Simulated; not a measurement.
# Zr2Ga at several levels of theory

One geometry, relaxed with PBE, and single points on it; plane waves with PAW potentials, scalar-relativistic unless the row names spin-orbit coupling. No spin polarisation. Meshes are on the primitive cell of 6 atoms. Gaps are the least over mesh and band path; pressure is positive in compression. Smearing is Gaussian, 0.10 eV.

```xyz
6
Lattice="-3.3583 3.3583 2.7236 3.3583 -3.3583 2.7236 3.3583 3.3583 -2.7236" Properties=species:S:1:pos:R:3 pbc="T T T"
Zr    4.3906    1.0323    0.0000
Zr    2.3260    1.0323    2.7236
Zr   -1.0323    2.3260    2.7236
Zr    1.0323    2.3260    0.0000
Ga    0.0000    0.0000    4.0854
Ga    0.0000    0.0000    1.3618
```

```
level cutoff (eV) k mesh gap (eV) pressure (GPa) rough cost with bands (core-min)
  PBE          420   8×8×8         0             0.0                               1.5
```

**Question.** What do r2SCAN, PBE with spin-orbit coupling, LDA give on the same cell?

**Answer.**
```csv
level,cutoff (eV),k mesh,gap (eV),pressure (GPa),rough cost with bands (core-min)
r2SCAN,500,8×8×8,0,-0.7,2.7
PBE with spin-orbit coupling,420,8×8×8,0,0.0,5
LDA,420,8×8×8,0,-7.2,1.6
```

Hardware for the timed runs behind this: one thread of Intel Xeon Platinum 8488C (Sapphire Rapids). The hosts were shared, and the program was a development build.
